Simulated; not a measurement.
# From TaGa3 to TaAl3

All numbers below come from DFT PBE, scalar-relativistic, plane waves, PAW. All cells share a 420 eV cutoff and Γ-centred k meshes spaced about 0.3 Å⁻¹ or finer (0.25 for metals, 2π included). No spin polarisation.

The zero of energy is the elements' standard structures at the same level; no fitted shifts are applied.

TaGa3 in the TiAl3 (D0_22) type (I4/mmm (No. 139); COD) has a = 3.829 Å, c = 8.754 Å, 16.05 Å³/atom, shortest distance 2.71 Å (Ta–Ga and Ga–Ga), formation energy -0.16 eV/atom, no gap on its mesh:

```
CELL_PARAMETERS angstrom
-1.91471 1.91471 4.37718
1.91471 -1.91471 4.37718
1.91471 1.91471 -4.37718
ATOMIC_POSITIONS crystal
Ta 0.00000 0.00000 0.00000
Ga 0.75000 0.25000 0.50000
Ga 0.25000 0.75000 0.50000
Ga 0.50000 0.50000 0.00000
```

Question: Predict cell, gap and energy of TaAl3 in the same type.

Answer: TaAl3 (COD) has a = 3.859 Å, c = 8.567 Å, 15.94 Å³/atom, shortest distance 2.73 Å (Ta–Al and Al–Al), formation energy -0.31 eV/atom, no gap on its mesh. The volume per atom changes by -0.6 % and the formation energy by -0.15 eV/atom (from unrounded values). The covalent radius goes from 1.22 Å (Ga) to 1.21 Å (Al), a change of -0.01 Å, and the nearest contact of that site goes from 2.71 Å (Ga–Ta) to 2.73 Å (Al–Ta); the electronegativity goes from 1.81 to 1.61.

```cif
data_structure
_symmetry_space_group_name_H-M 'P 1'
_symmetry_Int_Tables_number 1
_cell_length_a 5.0785
_cell_length_b 5.0785
_cell_length_c 5.0785
_cell_angle_alpha 135.346
_cell_angle_beta 135.346
_cell_angle_gamma 64.994
_cell_volume 63.77
loop_
_atom_site_label
_atom_site_type_symbol
_atom_site_fract_x
_atom_site_fract_y
_atom_site_fract_z
_atom_site_occupancy
Ta1 Ta 0.00000 0.00000 0.00000 1
Al1 Al 0.50000 0.50000 0.00000 1
Al2 Al 0.25000 0.75000 0.50000 1
Al3 Al 0.75000 0.25000 0.50000 1
```

Spin–orbit coupling, which can matter for Ta, is left out. A negative formation energy doesn't yet make a cell stable against other compositions.
